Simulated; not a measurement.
## Calculated with an electronic-structure code: SrAgBi, settings compared

The command:

```bash
dft run input.yaml --threads 1 --pin off --max-ram 2560MiB --backend cpu --events-out ev --progress --plain --runs-dir out
```

Input:

```yaml
crystal:
  lattice:
    - [4.914634, 0.0, 0.0]
    - [-2.457317, 4.256198, 0.0]
    - [0.0, 0.0, 8.54719]
  atoms:
    - { symbol: Sr, position: [0.0, 0.0, 0.0] }
    - { symbol: Sr, position: [0.0, 0.0, 0.5] }
    - { symbol: Ag, position: [0.3333, 0.6667, 0.25] }
    - { symbol: Ag, position: [0.6666, 0.3333, 0.75] }
    - { symbol: Bi, position: [0.3333, 0.6667, 0.75] }
    - { symbol: Bi, position: [0.6666, 0.3333, 0.25] }
  symmetry: { tolerance: 0.0003 }
kpoints:
  mp_grid: { grid: [4, 4, 2], shift: [0, 0, 0] }
magnetization:
  spin_polarized: false
scf:
  occupations: { method: fermi_dirac }
hamiltonian:
  pseudopotentials: { kind: paw }
  xc: r2scan
basis:
  ecutwfc: 500
output:
  forces: true
  stress: true
  eigenvalues: true
  write_density: true
  write_potential: true
  elf: true
  volumetric_format: npy
relax:
  max_steps: 40
  cell: {}
```

Origin of the cell: a database entry, scaled a little.

The smearing width isn't typed, so it takes its default of 0.1 eV.

Output of this run (shortened):

```
SCF iter   1: F=—  HF=-47144.352113 eV  Δρ=6.94e-3  dr2=1.38e-1  dr2_τ=1.46e-2
SCF iter   2: F=—  HF=-47144.427053 eV  Δρ=3.38e-3  dr2=2.47e-2  dr2_τ=2.14e-3  defer=7
SCF iter   3: F=—  HF=-47144.425753 eV  Δρ=1.41e-3  dr2=5.90e-3  dr2_τ=2.25e-4  defer=7
SCF iter   4: F=—  HF=-47144.425555 eV  Δρ=3.27e-4  dr2=2.01e-4  dr2_τ=7.61e-6  defer=7
SCF iter   5: F=—  HF=-47144.425650 eV  Δρ=8.38e-5  dr2=1.42e-5  dr2_τ=1.02e-6  defer=7
SCF iter   6: F=—  HF=-47144.425911 eV  Δρ=1.47e-5  dr2=5.95e-7  dr2_τ=2.07e-8  defer=7
SCF iter   7: F=-47144.425911 eV  HF=-47144.425911 eV  Δρ=3.53e-6  dr2=3.24e-8  dr2_τ=2.59e-9
relax step   1: F+E_penalty+E_count = -47144.425911 eV  Δ(F+E_penalty+E_count) = +0.000e0 eV  max|allowed force component| = 1.634e-16 eV/Å  Δτ_max = 0.0000 Å  P = +0.372 GPa  Ω = 178.787 Å³ […]
relax step   2: F+E_penalty+E_count = -47144.430992 eV  Δ(F+E_penalty+E_count) = -5.081e-3 eV  max|allowed force component| = 1.480e-16 eV/Å  Δτ_max = 0.0000 Å  P = +0.020 GPa  Ω = 180.933 Å³ […]
relax step   3: F+E_penalty+E_count = -47144.431196 eV  Δ(F+E_penalty+E_count) = -2.041e-4 eV  max|allowed force component| = 1.604e-16 eV/Å  Δτ_max = 0.0000 Å  P = +0.019 GPa  Ω = 181.214 Å³ […]
relax step   4: F+E_penalty+E_count = -47144.431703 eV  Δ(F+E_penalty+E_count) = -5.064e-4 eV  max|allowed force component| = 2.190e-16 eV/Å  Δτ_max = 0.0000 Å  P = +0.022 GPa  Ω = 181.214 Å³  stress off target by 2.91e-2 GPa […]
SCF 4 converged in 6 iterations: F = -47144.431703 eV  dr2 = 1.68e-11
basis re-selected at this cell: Δ(F+E_penalty+E_count) = -5.064e-4 eV, ΔP = +0.003 GPa vs the last step (what re-selecting the basis moved, of the pressure what is left beyond the Pulay corre […]
SCF converged after 6 iterations
Free energy (F): -47144.431703 eV
Harris-Foulkes:  -47144.431703 eV  (|F-HF|=1.46e-11)
Internal energy: -47144.410011 eV  (E = F + TS)
E sigma→0 (E₀):  -47144.420857 eV
Entropy (-TS):   -0.021692 eV (-3.615 meV/atom)
Fermi energy:    10.533444 eV
--- Per-component energies (eV) ---
  E_band       = -1167.421833
  E_kinetic    = 2151.993082
  E_local      = -11154.058571  (includes V_loc(G=0)·N_el)
  E_nonlocal   = 1683.086630
  E_hartree    = 4399.002359
  E_xc         = -963.058040
  E_vxc        = -1191.636988  (∫ρ·V_xc dr)
  E_paw        = -34656.801294  (= ΣΔE_a)
  E_vpaw       = -1533.781562  (= ΣTr[D̂ρ^β])
  E_aug_tail   = -0.000418  (compensation charges beyond the density's cutoff)
  E_vtau       = 78.971181  (kinetic-family band-sum trace: ∫τ·v_τ [+ j·A + Jᵃ·Aᵃ] dr)
  E_ewald      = -8605.014160
  E_core_change = 0.440400  (= ΣΔE_core)
  E_smearing   = -0.021692  (= −TS)
  Σ components = -47144.431703   (vs F -47144.431703, Δ=0.00e0)
--- Forces (eV/Å), atoms counted from 1 ---
  atom   1  Sr    -0.000000     0.000000     0.000000
  atom   2  Sr    -0.000000    -0.000000    -0.000000
  atom   3  Ag    -0.000000    -0.000000     0.000000
  atom   4  Ag    -0.000000     0.000000     0.000000
  atom   5  Bi     0.000000    -0.000000     0.000000
  atom   6  Bi     0.000000     0.000000     0.000000
  max |Σ_I F_I| component: 3.70e-17 eV/Å
--- Stress (GPa, compression-positive) ---
        0.029145       0.000000       0.000000
        0.000000       0.029145       0.000000
        0.000000       0.000000       0.007581
  P = ⅓ Tr σ = 0.0220 GPa (0.220 kbar)
--- Relaxed structure (3 steps of the walk, 3 accepted, 1 SCFs on fresh bases) ---
  F+E_penalty+E_count = -47144.431703 eV   max|allowed force component| = 2.190e-16 eV/Å   (the final SCF, on the basis selected at the relaxed cell)
  cell:  # Å, volume = 181.2142 Å³
    - [4.910642, 0.0, 0.0]
    - [-2.455321, 4.252741, 0.0]
    - [0.0, 0.0, 8.677306]
  atoms:
    - { symbol: Sr, position: [-1.696e-17, 0.0, 0.0] }
    - { symbol: Sr, position: [-1.696e-17, 0.0, 0.5] }
    - { symbol: Ag, position: [0.333333, 0.666667, 0.25] }
    - { symbol: Ag, position: [0.666667, 0.333333, 0.750000] }
    - { symbol: Bi, position: [0.333333, 0.666667, 0.750000] }
    - { symbol: Bi, position: [0.666667, 0.333333, 0.25] }
```

The same input was run again with these changes:

1. `basis.xc_grid` default → 1; `basis.ecutwfc` 500 → "450 eV"; `scf.initial_density.chi_scale` default → 0.1
2. `scf.mixing.algorithm` default → msr1; `scf.mixing.beta` default → 0.2; `scf.mixing.ndim` default → 4; `hamiltonian.hubbard` default → { sites: [{ species: Ag, l: d, u_eff: 5.0 }], double_counting: amf }
3. `hamiltonian.xc` r2scan → pbe; `hamiltonian.pseudopotentials` { kind: paw } → { kind: nc, accuracy: standard }; `hamiltonian.hubbard` default → { sites: [{ species: Ag, l: d, u_eff: 6.0 }], double_counting: amf }
4. `scf.mixing` default → { algorithm: anderson, beta: 0.001, ndim: 1 }; `scf.max_iter` default → 80

| run | end | SCF iterations | volume (Å³/atom) | max force component (eV/Å) | moment (μB) | ΔE(σ→0) (meV/atom) |
| --- | --- | --- | --- | --- | --- | --- |
| base | converged | 25 | 30.20 | 0.000 | – | 0 |
| 1 | converged | 27 | 30.21 | 0.000 | – | 1.07 |
| 2 | converged | 30 | 30.20 | 0.000 | – | – |
| 3 | relaxation steps ran out | 197 | – | – | – | – |
| 4 | converged | 145 | 30.20 | 0.000 | – | 0.00 |

Energies are compared only where functional, datasets, charge and starting cell are the same.

Caveats of the base run: no spin-orbit coupling, though heavy elements are present; the k mesh is coarse if the cell is a metal; the relaxation held the start's symmetry, so the end may be a saddle point.

Run 1: the cutoff lies below the datasets' advice.
Run 4: the program can leave such a cell on a higher state.

The base run took 41 s on 1 thread of Arm Neoverse V2, on a shared host, peak memory 0.81 GiB, from the program's own first density.
